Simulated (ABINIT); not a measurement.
BW, 4 atoms in the cell. The typed cell holds 4 atoms: a = 4.526 Å, b = 4.526 Å, c = 3.095 Å, α = 90.00°, β = 90.00°, γ = 139.11°. The cell comes from a database or a generator and needn't be the stable form of this composition. The cell isn't the ideal one: atoms moved at random, drawn with an rms of 0.05 Å.

- Program: ABINIT 10.8.3 (patched build)
- Task: single point
- Functional: PBE
- Potentials or basis: JTH PAW PBE v2.0
- Cutoff: 435 eV
- k mesh: 9 × 9 × 9
- Occupations: fermi-dirac, width 0.05 eV
- Spin: no spin polarisation
- Fine-grid cutoff: 870.764 eV
- Exchange and correlation inside the PAW spheres: full angular mesh (pawxcdev 0, this build's default; the released program takes 1)

Potentials or basis: JTH PAW PBE v2.0.

Launch:

```console
$ abinit run.abi > log 2>&1
```

Hardware: 1 thread of Arm Neoverse V1, with other jobs on the host.

Q: How long does it take, and how much memory?

A: Wall time 5.8 min on 1 thread of Arm Neoverse V1, on a shared host, peak memory 0.3 GiB. Counts: scf iterations 16, mpi ranks 1, k points 365, bands 21, plane waves 873.
